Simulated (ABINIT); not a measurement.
Crystal: ScAs.

```xyz
2
Lattice="0.0000 2.7320 2.7320 2.7320 0.0000 2.7320 2.7320 2.7320 0.0000" Properties=species:S:1:pos:R:3 pbc="T T T"
As    2.7320    2.7320    2.7320
Sc    0.0000    0.0000    0.0000
```

Base run:

```yaml
Program: ABINIT 10.8.3 (patched build)
Functional: BP86
Potentials_or_basis: JTH PAW PBE v2.0
Cutoff: 408 eV
k_mesh: 8 × 8 × 8
Occupations: fermi-dirac, width 0.05 eV
Spin: no spin polarisation
```

Its results: band gap on the k mesh none (metal or under the smearing width); pressure 1.2 GPa.

The run is repeated on the same cell with these changes: functional from BP86 to RPBE. What comes out?

Band gap on the k mesh none (metal or under the smearing width); pressure 3.3 GPa.

Caveats: the PAW data sets were made with another functional, which shifts forces and pressure a little.

Wall times with 2 atoms in the input: RPBE band structure, 92 s; BP86 band structure, 1.9 min. They ran on one thread of Arm Neoverse N1. Each time covers all that its run computed. The hosts were shared with other jobs, which can slow a run.
